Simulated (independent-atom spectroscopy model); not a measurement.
## Microprobe k-ratios of P₃Ru

Material: P₃Ru, density 5.277 g/cm³ (from a DFT-relaxed cell). k-ratios are calculated against notional pure-element standards by Monte Carlo with 8000 tracks; absorption is included, secondary fluorescence is not, and H to Be give no line.

Beam 10 keV at normal incidence, take-off angle 40°.

```csv
line,mass share (%),k-ratio,k / mass fraction,escaping fraction,mean depth (nm)
P Kα,47.9,0.498,1.04,0.91,160
Ru Lα,52.1,0.434,0.83,0.88,150
```

Run: 0.37 s of CPU time on 1 thread of Intel(R) Xeon(R) Processor @ 2.60GHz (shared host), peak memory 0.87 GiB. The time includes the standards where they had not yet been cached.
